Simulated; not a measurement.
# ZnCdS2: the cell at several levels of theory, part 3 of 3

Plane waves. The steps go on from the part before.

### Step 4. Relaxation with PBEsol

Start: the result of step 2.

input.yaml

```yaml
crystal:
  lattice:
    - [4.0066563536, 0.0, 0.0]
    - [-2.0033281768, 3.4698661865, 0.0]
    - [0.0, 0.0, 6.6228299196]
  atoms:
    - { symbol: Zn, position: [0.0, 0.0, 0.9998803235] }
    - { symbol: Cd, position: [0.3333333333, 0.6666666667, 0.5056850398] }
    - { symbol: S, position: [0.3333333333, 0.6666666667, 0.8915574063] }
    - { symbol: S, position: [0.0, 0.0, 0.3548772303] }
kpoints:
  mp_grid: { grid: [6, 6, 4] }
hamiltonian:
  xc: pbesol
scf:
  occupations: { method: fermi_dirac, width: 0.02 }
relax:
  f_tol: 0.005
  cell: {}
```

On the command line:

```sh
> dft run input.yaml --threads 2 --pin off --max-ram 2211MiB --backend cpu --events-out ev --progress --plain --runs-dir out
```

Log:

```text
Warning: RAYON_NUM_THREADS=2 ignored (pool sized by the plan → 2); use --threads N
Engine: dft, aarch64-unknown-linux-gnu
Pseudopotentials: kind: paw
Pseudopotential: Zn, paw, valence charge 12, recommended cutoff 420 eV (normal), Zn.paw
Pseudopotential: Cd, paw, valence charge 20, recommended cutoff 420 eV (normal), Cd.paw
Pseudopotential: S, paw, valence charge 6, recommended cutoff 420 eV (normal), S.paw
Functional definition: PBEsol
  exchange = pbesol_x
  correlation = pbesol_c
Crystal: 4 atoms, lattice volume = 92.074 Å³
Basis set: ecut = 420 eV, 1799 PW (Γ), exchange–correlation on 54×54×90 points (8 copies of the dense FFT grid, shifted against one another)
Bands: 27, of which v1, the nominal top of the filled ones, is band 22 counted from 1 (21 counted from 0)
Symmetry: 6 space group operations
Space group: P3m1 (ITA 156), of the structure as read, at distance tolerance 4.5e-5 Å
k-points: 24 of 144 (time reversal used)
Non-local potential: Zn, projectors of the file, l = 0: 2, l = 1: 2, l = 2: 3, l = 3: 1
Non-local potential: Cd, projectors of the file, l = 0: 3, l = 1: 2, l = 2: 2, l = 3: 1
Non-local potential: S, projectors of the file, l = 0: 2, l = 1: 2, l = 2: 2
PAW form: soft (Blöchl's): semilocal exchange-correlation on the pseudo side does not see the compensation charge
PAW frozen core: Zn, regenerated for the run's functional, and the local potential with it (the file was generated under x = pbe(κ = 0.804, μ = 0.2195149727645171), c = pbe(β = 0.06672455060314922))
PAW frozen core: Cd, regenerated for the run's functional, and the local potential with it (the file was generated under x = pbe(κ = 0.804, μ = 0.2195149727645171), c = pbe(β = 0.06672455060314922))
PAW frozen core: S, regenerated for the run's functional, and the local potential with it (the file was generated under x = pbe(κ = 0.804, μ = 0.2195149727645171), c = pbe(β = 0.06672455060314922))
PAW one-centre angular grid: Zn, 590 points (default); XC on 64 Gauss nodes
PAW one-centre angular grid: Cd, 590 points (default); XC on 64 Gauss nodes
PAW one-centre angular grid: S, 110 points (default); XC on 64 Gauss nodes
Initial density: superposition of atomic densities (neutral atoms: chi_scale 0, normalization atom), corrected by the library's trained network
Initial wavefunctions: pseudopotential atomic-orbital guess
Functional: x = pbesol(κ = 0.804, μ = 0.12345679012345678), c = pbesol(β = 0.046)
SCF iter   1: F=—  HF=-13237.496869 eV  |F-HF|=—  |Δ(HF+E_count)|=         —  Δρ=5.12e-3  dr2=3.28e-2  ethr=1.77e-3  ⟨swp⟩=6.1  Hψ=2847  notcnv=0
preconditioner: auto → Resta (q_TF=auto, 2.412 Å⁻¹)  ε∞=5.6  [insulator: Δε(μ)=1.115 eV  Ē_g=10.862 eV  σ=0.020 eV  W_gap=1.00  n_scr=22 (ndim 8)  ℏωp=23.2 eV  f_vac=0.087  D(μ)=0.00/eV (n_scr^D=0)  ε∞_Penn≈5.6]
SCF iter   2: F=—  HF=-13237.488929 eV  |F-HF|=—  |Δ(HF+E_count)|=   7.94e-3  Δρ=1.97e-3  dr2=6.13e-3  ethr=7.45e-5  ⟨swp⟩=3.0  Hψ=1365  notcnv=0  defer=23
SCF iter   3: F=—  HF=-13237.487637 eV  |F-HF|=—  |Δ(HF+E_count)|=   1.29e-3  Δρ=9.70e-4  dr2=6.88e-4  ethr=1.39e-5  ⟨swp⟩=2.0  Hψ=1097  notcnv=0  defer=23
SCF iter   4: F=—  HF=-13237.487441 eV  |F-HF|=—  |Δ(HF+E_count)|=   1.96e-4  Δρ=3.76e-4  dr2=1.52e-4  ethr=1.56e-6  ⟨swp⟩=2.0  Hψ=866  notcnv=0  defer=23
SCF iter   5: F=—  HF=-13237.487499 eV  |F-HF|=—  |Δ(HF+E_count)|=   5.79e-5  Δρ=1.40e-4  dr2=2.75e-5  ethr=3.46e-7  ⟨swp⟩=2.2  Hψ=933  notcnv=0  defer=23
SCF iter   6: F=—  HF=-13237.487561 eV  |F-HF|=—  |Δ(HF+E_count)|=   6.21e-5  Δρ=4.81e-5  dr2=2.42e-6  ethr=6.26e-8  ⟨swp⟩=2.5  Hψ=1087  notcnv=0  defer=23
SCF iter   7: F=—  HF=-13237.487565 eV  |F-HF|=—  |Δ(HF+E_count)|=   4.34e-6  Δρ=1.24e-5  dr2=2.21e-7  ethr=5.50e-9  ⟨swp⟩=2.0  Hψ=1035  notcnv=0  defer=23
SCF iter   8: F=-13237.487566 eV  HF=-13237.487566 eV  |F-HF|=2.60e-8  |Δ(HF+E_count)|=   3.89e-7  Δρ=3.95e-6  dr2=1.74e-8  ethr=2.27e-10  ⟨swp⟩=4.0  Hψ=2232  notcnv=0
SCF 1 converged in 8 iterations: F = -13237.487566 eV  dr2 = 1.74e-8
relax step   1: F+E_penalty+E_count = -13237.48756575 eV  Δ(F+E_penalty+E_count) = +0.000e0 eV  max|allowed force component| = 3.567e-2 eV/Å  Δτ_max = 0.0000 Å  P = -3.124 GPa  Ω = 92.074 Å³  (8 SCF iters, dr2 threshold 1.00e-7 eV, accepted)
Crystal: 4 atoms, lattice volume = 88.283 Å³
Basis set: ecut = 420 eV, 1761 PW (Γ), exchange–correlation on 54×54×90 points (8 copies of the dense FFT grid, shifted against one another)
Initial density: handed on by an earlier stage of this run
Initial wavefunctions: those handed on with the density
iter 1 solved again at ethr=4.72e-6 eV; its pass at ethr=3.10e-3 eV (dr2=2.08e-3 eV) is discarded
SCF iter   1: F=—  HF=-13237.532272 eV  |F-HF|=—  |Δ(HF+E_count)|=         —  Δρ=1.49e-3  dr2=2.14e-3  ethr=4.72e-6  ⟨swp⟩=1.5  Hψ=3355  notcnv=0
preconditioner: auto → Resta (q_TF=auto, 2.429 Å⁻¹)  ε∞=5.6  [insulator: Δε(μ)=1.334 eV  Ē_g=11.073 eV  σ=0.020 eV  W_gap=1.00  n_scr=22 (ndim 8)  ℏωp=23.7 eV  f_vac=0.061  D(μ)=0.00/eV (n_scr^D=0)  ε∞_Penn≈5.6]
SCF iter   2: F=—  HF=-13237.531857 eV  |F-HF|=—  |Δ(HF+E_count)|=   4.15e-4  Δρ=7.25e-4  dr2=6.11e-4  ethr=4.72e-6  ⟨swp⟩=2.5  Hψ=891  notcnv=0
SCF iter   3: F=—  HF=-13237.531821 eV  |F-HF|=—  |Δ(HF+E_count)|=   3.62e-5  Δρ=4.69e-4  dr2=1.34e-4  ethr=1.39e-6  ⟨swp⟩=2.0  Hψ=912  notcnv=0
SCF iter   4: F=—  HF=-13237.531803 eV  |F-HF|=—  |Δ(HF+E_count)|=   1.77e-5  Δρ=1.44e-4  dr2=2.72e-5  ethr=3.04e-7  ⟨swp⟩=2.0  Hψ=905  notcnv=0
SCF iter   5: F=—  HF=-13237.531813 eV  |F-HF|=—  |Δ(HF+E_count)|=   1.02e-5  Δρ=5.37e-5  dr2=3.58e-6  ethr=6.19e-8  ⟨swp⟩=2.0  Hψ=872  notcnv=0
SCF iter   6: F=-13237.531818 eV  HF=-13237.531818 eV  |F-HF|=2.32e-7  |Δ(HF+E_count)|=   4.50e-6  Δρ=1.81e-5  dr2=2.62e-7  ethr=9.09e-10  ⟨swp⟩=3.0  Hψ=2653  notcnv=0
SCF 2 converged in 6 iterations: F = -13237.531818 eV  dr2 = 2.62e-7
relax step   2: F+E_penalty+E_count = -13237.53181780 eV  Δ(F+E_penalty+E_count) = -4.425e-2 eV  max|allowed force component| = 1.455e-1 eV/Å  Δτ_max = 0.0115 Å  P = -0.549 GPa  Ω = 88.283 Å³  energy of the carried Pulay correction = +8.607e-4 eV  (6 SCF iters, dr2 threshold 4.00e-7 eV, accepted)
Crystal: 4 atoms, lattice volume = 87.350 Å³
iter 1 solved again at ethr=1.20e-6 eV; its pass at ethr=3.10e-3 eV (dr2=5.30e-4 eV) is discarded
SCF iter   1: F=—  HF=-13237.535546 eV  |F-HF|=—  |Δ(HF+E_count)|=         —  Δρ=9.42e-4  dr2=4.96e-4  ethr=1.20e-6  ⟨swp⟩=2.0  Hψ=3363  notcnv=0
preconditioner: auto → Resta (q_TF=auto, 2.434 Å⁻¹)  ε∞=5.6  [insulator: Δε(μ)=1.343 eV  Ē_g=11.112 eV  σ=0.020 eV  W_gap=1.00  n_scr=22 (ndim 8)  ℏωp=23.8 eV  f_vac=0.061  D(μ)=0.00/eV (n_scr^D=0)  ε∞_Penn≈5.6]
SCF iter   2: F=—  HF=-13237.535479 eV  |F-HF|=—  |Δ(HF+E_count)|=   6.75e-5  Δρ=4.30e-4  dr2=1.22e-4  ethr=1.13e-6  ⟨swp⟩=2.0  Hψ=789  notcnv=0
SCF iter   3: F=—  HF=-13237.535494 eV  |F-HF|=—  |Δ(HF+E_count)|=   1.48e-5  Δρ=2.94e-4  dr2=4.87e-5  ethr=2.77e-7  ⟨swp⟩=2.0  Hψ=908  notcnv=0
SCF iter   4: F=—  HF=-13237.535478 eV  |F-HF|=—  |Δ(HF+E_count)|=   1.61e-5  Δρ=5.84e-5  dr2=5.35e-6  ethr=1.11e-7  ⟨swp⟩=2.0  Hψ=904  notcnv=0
SCF iter   5: F=—  HF=-13237.535479 eV  |F-HF|=—  |Δ(HF+E_count)|=   1.38e-6  Δρ=1.96e-5  dr2=5.64e-7  ethr=1.22e-8  ⟨swp⟩=3.0  Hψ=1139  notcnv=0
SCF iter   6: F=-13237.535479 eV  HF=-13237.535479 eV  |F-HF|=1.21e-8  |Δ(HF+E_count)|=   3.14e-7  Δρ=8.48e-6  dr2=5.35e-8  ethr=9.09e-10  ⟨swp⟩=4.0  Hψ=2234  notcnv=0
SCF 3 converged in 6 iterations: F = -13237.535479 eV  dr2 = 5.35e-8
relax step   3: F+E_penalty+E_count = -13237.53547931 eV  Δ(F+E_penalty+E_count) = -3.662e-3 eV  max|allowed force component| = 3.644e-2 eV/Å  Δτ_max = 0.0178 Å  P = +0.079 GPa  Ω = 87.350 Å³  energy of the carried Pulay correction = +1.078e-3 eV  (6 SCF iters, dr2 threshold 4.00e-7 eV, accepted)
Crystal: 4 atoms, lattice volume = 87.441 Å³
iter 1 solved again at ethr=3.57e-8 eV; its pass at ethr=3.10e-3 eV (dr2=1.57e-5 eV) is discarded
SCF iter   1: F=—  HF=-13237.535589 eV  |F-HF|=—  |Δ(HF+E_count)|=         —  Δρ=1.64e-4  dr2=1.52e-5  ethr=3.57e-8  ⟨swp⟩=2.6  Hψ=3266  notcnv=0
preconditioner: auto → Resta (q_TF=auto, 2.433 Å⁻¹)  ε∞=5.6  [insulator: Δε(μ)=1.329 eV  Ē_g=11.110 eV  σ=0.020 eV  W_gap=1.00  n_scr=22 (ndim 8)  ℏωp=23.8 eV  f_vac=0.063  D(μ)=0.00/eV (n_scr^D=0)  ε∞_Penn≈5.6]
SCF iter   2: F=—  HF=-13237.535609 eV  |F-HF|=—  |Δ(HF+E_count)|=   2.02e-5  Δρ=7.99e-5  dr2=3.68e-6  ethr=3.46e-8  ⟨swp⟩=2.8  Hψ=1030  notcnv=0
SCF iter   3: F=—  HF=-13237.535609 eV  |F-HF|=—  |Δ(HF+E_count)|=   3.01e-7  Δρ=4.05e-5  dr2=8.91e-7  ethr=8.36e-9  ⟨swp⟩=2.1  Hψ=971  notcnv=0
SCF iter   4: F=—  HF=-13237.535608 eV  |F-HF|=—  |Δ(HF+E_count)|=   3.76e-7  Δρ=1.03e-5  dr2=1.74e-7  ethr=2.03e-9  ⟨swp⟩=2.0  Hψ=894  notcnv=0
SCF iter   5: F=-13237.535608 eV  HF=-13237.535608 eV  |F-HF|=3.42e-10  |Δ(HF+E_count)|=   3.82e-9  Δρ=3.02e-6  dr2=1.82e-8  ethr=1.89e-10  ⟨swp⟩=4.0  Hψ=2222  notcnv=0
SCF 4 converged in 5 iterations: F = -13237.535608 eV  dr2 = 1.82e-8
relax step   4: F+E_penalty+E_count = -13237.53560843 eV  Δ(F+E_penalty+E_count) = -1.291e-4 eV  max|allowed force component| = 4.750e-3 eV/Å  Δτ_max = 0.0035 Å  P = +0.003 GPa  Ω = 87.441 Å³  energy of the carried Pulay correction = +1.057e-3 eV  (5 SCF iters, dr2 threshold 8.30e-8 eV, accepted)
Initial wavefunctions: pseudopotential atomic-orbital guess (no wavefunctions were taken with the density)
iter 1 solved again at ethr=1.45e-7 eV; its pass at ethr=3.10e-3 eV (dr2=6.37e-5 eV) is discarded
SCF iter   1: F=—  HF=-13237.534503 eV  |F-HF|=—  |Δ(HF+E_count)|=         —  Δρ=8.17e-5  dr2=1.24e-6  ethr=1.45e-7  ⟨swp⟩=3.0  Hψ=4625  notcnv=0
SCF iter   2: F=—  HF=-13237.534534 eV  |F-HF|=—  |Δ(HF+E_count)|=   3.05e-5  Δρ=7.88e-5  dr2=2.49e-6  ethr=2.81e-9  ⟨swp⟩=2.0  Hψ=1163  notcnv=0
SCF iter   3: F=—  HF=-13237.534534 eV  |F-HF|=—  |Δ(HF+E_count)|=   5.80e-8  Δρ=1.85e-5  dr2=9.87e-8  ethr=2.81e-9  ⟨swp⟩=2.0  Hψ=883  notcnv=0
SCF iter   4: F=—  HF=-13237.534534 eV  |F-HF|=—  |Δ(HF+E_count)|=   1.52e-7  Δρ=3.78e-6  dr2=9.13e-9  ethr=2.24e-10  ⟨swp⟩=2.0  Hψ=1032  notcnv=0
SCF iter   5: F=—  HF=-13237.534534 eV  |F-HF|=—  |Δ(HF+E_count)|=   5.61e-9  Δρ=1.65e-6  dr2=1.47e-9  ethr=2.08e-11  ⟨swp⟩=2.0  Hψ=1140  notcnv=0
SCF iter   6: F=—  HF=-13237.534534 eV  |F-HF|=—  |Δ(HF+E_count)|=   3.24e-9  Δρ=4.08e-7  dr2=2.14e-10  ethr=3.35e-12  ⟨swp⟩=2.0  Hψ=926  notcnv=0
SCF iter   7: F=-13237.534534 eV  HF=-13237.534534 eV  |F-HF|=1.27e-11  |Δ(HF+E_count)|=  1.47e-10  Δρ=1.29e-7  dr2=2.78e-11  ethr=1.00e-12  ⟨swp⟩=4.4  Hψ=2244  notcnv=0
SCF 5 converged in 7 iterations: F = -13237.534534 eV  dr2 = 2.78e-11
relax step   5: F+E_penalty+E_count = -13237.53453370 eV  Δ(F+E_penalty+E_count) = +1.075e-3 eV  max|allowed force component| = 4.799e-3 eV/Å  Δτ_max = 0.0000 Å  P = +0.004 GPa  Ω = 87.441 Å³  stress off target by 9.13e-3 GPa  SCF on the basis re-selected at this cell (its energy is not comparable with the rows above)  (7 SCF iters)
basis re-selected at this cell: Δ(F+E_penalty+E_count) = +1.075e-3 eV, ΔP = +0.001 GPa vs the last step (what re-selecting the basis moved, of the pressure what is left beyond the Pulay correction that the steps carried, after the strain that the cell walked since its last selection, with what the two solves' SCF thresholds leave and, on support functions, any second-order correction that the steps lacked; it is no measure of the basis error at this ecutwfc). This SCF's stress stands 9.13e-3 GPa from its target on what of the cell is left free (relax.cell.stress_tol is 5.00e-2 GPa) and its largest allowed force component is 4.80e-3 eV/Å (relax.f_tol is 5.00e-3 eV/Å): within both
SCF converged after 7 iterations
Free energy (F): -13237.534534 eV
Harris-Foulkes:  -13237.534534 eV  (|F-HF|=1.27e-11)
Internal energy: -13237.534534 eV  (E = F + TS)
E sigma→0 (E₀):  -13237.534534 eV
Fermi energy:    7.335872 eV
--- Per-component energies (eV) ---
  E_band       = -498.636308
  E_kinetic    = 849.870844
  E_local      = -6109.634084  (includes V_loc(G=0)·N_el)
  E_nonlocal   = 709.824758
  E_hartree    = 2723.086996
  E_xc         = -503.189945
  E_vxc        = -448.086700  (∫ρ·V_xc dr)
  E_paw        = -6973.849492  (= ΣΔE_a)
  E_vpaw       = -946.784811  (= ΣTr[D̂ρ^β])
  E_aug_tail   = -0.000338  (compensation charges beyond the density's cutoff)
  E_ewald      = -3934.906487
  E_core_change = 1.263213  (= ΣΔE_core)
  E_smearing   = -0.000000  (= −TS)
  E_closure    = -0.000000  (closes the sum)
  Σ components = -13237.534534   (vs F -13237.534534, Δ=0.00e0)
--- Forces (eV/Å), atoms counted from 1 ---
  atom   1  Zn     0.00000000     0.00000000     0.00289989
  atom   2  Cd     0.00000000    -0.00000000     0.00479855
  atom   3  S      0.00000000     0.00000000    -0.00374521
  atom   4  S      0.00000000     0.00000000    -0.00395352
  max |Σ_I F_I| component: 2.90e-7 eV/Å
--- Stress (GPa, compression-positive) ---
        0.000730      -0.000000       0.000000
       -0.000000       0.000730       0.000000
        0.000000       0.000000       0.009126
  P = ⅓ Tr σ = 0.0035 GPa (0.035 kbar)
--- Relaxed structure (4 steps of the walk, 4 accepted, 1 SCFs on fresh bases) ---
  F+E_penalty+E_count = -13237.53453370 eV   max|allowed force component| = 4.799e-3 eV/Å   (the final SCF, on the basis selected at the relaxed cell)
  cell:  # Å, volume = 87.4411 Å³
    - [3.9353800880102003, 5.468393407347181e-33, -1.7154454827685773e-17]
    - [-1.9676900440051002, 3.408139129764274, 8.57722741384289e-18]
    - [-2.835557299151871e-17, -9.415643898208225e-33, 6.519459900002819]
  atoms:
    - { symbol: Zn, position: [-1.502529573590803e-19, -2.775557561562892e-17, 0.999171265235027] }
    - { symbol: Cd, position: [0.3333333333333333, 0.6666666666666666, 0.5068189218235617] }
    - { symbol: S, position: [0.3333333333333333, 0.6666666666666666, 0.8918522959815889] }
    - { symbol: S, position: [-1.5251084174572189e-19, -2.7755575615628914e-17, 0.35415751685982216] }
```

It took 11 s on 2 threads of Arm Neoverse V2, shared host; peak memory 0.35 GiB.

Step by step:

| step | energy change (meV/atom) | largest force (eV/Å) | pressure (GPa) | volume (Å³/atom) |
| --- | --- | --- | --- | --- |
| 1 | 0.0 | 0.0357 | -3.12 | 23.019 |
| 2 | -11.1 | 0.1455 | -0.55 | 22.071 |
| 3 | -12.0 | 0.0364 | 0.08 | 21.837 |
| 4 | -12.0 | 0.0047 | 0.00 | 21.860 |
| 5 | -11.7 | 0.0048 | 0.00 | 21.860 |

Step 5 solves the same cell on a plane-wave basis chosen anew, so the energy can jump there without a move.

The table lists every geometry solved, with passes on a fresh basis, whose energies don't compare exactly with the rows above.

|  | before | after | change |
| --- | --- | --- | --- |
| a (Å) | 4.007 | 3.935 | -1.78 % |
| c (Å) | 6.623 | 6.519 | -1.56 % |
| volume (Å³/atom) | 23.019 | 21.860 | -5.03 % |
| shortest distance (Å) | 2.351 | 2.314 | -1.56 % |
| space group | P3m1 | P3m1 | same |

### Step 5. Results

This closing draws on all 3 parts.

| level | a (Å) | c (Å) | volume (Å³/atom) | space group | SCF geometries |
| --- | --- | --- | --- | --- | --- |
| PBE | 4.007 | 6.623 | 23.019 | P3m1 | 4 |
| r2SCAN | 3.965 | 6.577 | 22.385 | P3m1 | 6 |
| PBEsol | 3.935 | 6.519 | 21.860 | P3m1 | 5 |

From the start to the first minimum the volume moved by -0.3 %. The volume runs from PBEsol (least) to PBE (most), a spread of 5.3 %, or 1.7 % in length if all axes shared it alike.
